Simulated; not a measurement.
# Ta2O5: Quadrupolar parameters

The cell is a Materials Project structure (computed, not necessarily an observed phase), atoms as given.

```
Ta O
1.0
     5.99826    0.00000    0.00000
     0.00000   10.40700    0.00000
     0.00000    0.00000    3.68188
Ta O
4 10
Cartesian
  1.2758 8.9673 1.8409
  4.7225 1.4397 1.8409
  4.2749 6.6432 1.8409
  1.7234 3.7638 1.8409
  1.7186 9.3827 0.0000
  4.2796 1.0243 0.0000
  4.7177 6.2278 0.0000
  1.2805 4.1792 0.0000
  3.1619 8.1002 1.8409
  2.8363 2.3068 1.8409
  0.1628 7.5103 1.8409
  5.8355 2.8967 1.8409
  0.0000 0.0000 1.8409
  2.9991 5.2035 1.8409
```

Sites (sets of like atoms) are named by element and the number of their first atom in this list.

Computed with an electronic-structure code: DFT, PBE, plane waves and PAW (field gradients read without the response of the frozen cores, which leaves them typically 4 to 6 % off), scalar-relativistic, 420 eV cutoff, Γ-centred 4×3×7 k-points, Fermi–Dirac smearing 0.02 eV.

V_zz is the principal component of the electric field gradient with the largest magnitude, η = (V_xx − V_yy)/V_zz and C_Q = eQV_zz/h. Directions are in the Cartesian axes of the cell vectors above, for the atom listed; none is given where the gradient is under 0.02 or η is above 0.95.

Question: Which values are expected at the nuclei?

Answer: 

```json
{"site": "Ta", "first atom": "1", "first shell": "5 O at 1.83–2.08 Å", "V_zz (10²¹ V/m²)": "29.5", "η": "0.60", "direction of V_zz (x, y, z)": "0.60 0.80 0.00"}
{"site": "O5", "first atom": "5", "first shell": "2 Ta at 1.94 Å, angle 143°", "V_zz (10²¹ V/m²)": "4.10", "η": "0.51", "direction of V_zz (x, y, z)": "0.00 0.00 1.00"}
{"site": "O9", "first atom": "9", "first shell": "2 Ta at 1.83–2.08 Å, angle 152°", "V_zz (10²¹ V/m²)": "3.52", "η": "0.76", "direction of V_zz (x, y, z)": "0.74 -0.68 0.00"}
{"site": "O13", "first atom": "13", "first shell": "2 Ta at 1.92 Å, angle 180°", "V_zz (10²¹ V/m²)": "3.92", "η": "0.76", "direction of V_zz (x, y, z)": "0.85 -0.53 0.00"}
```

At Ta V_zz points along its shortest bond, to O (within 1°). At O5 V_zz runs parallel to the line that joins its two neighbours (within 1°).

The largest force is 0.3 eV/Å, so the atoms aren't at the calculated equilibrium and relaxing them would move these values. Without spin–orbit coupling the gradients at and beside Ta can be off by some per cent, at some sites by more.

Hardware: 1 thread of Intel Xeon Platinum 8488C (Sapphire Rapids) (x86_64; 16 cores open to the job, memory cap 3.0 GiB, no GPU), a shared host with a load of 0.3 a core. Wall time 29 s, CPU time 29 s, peak memory 0.65 GiB.
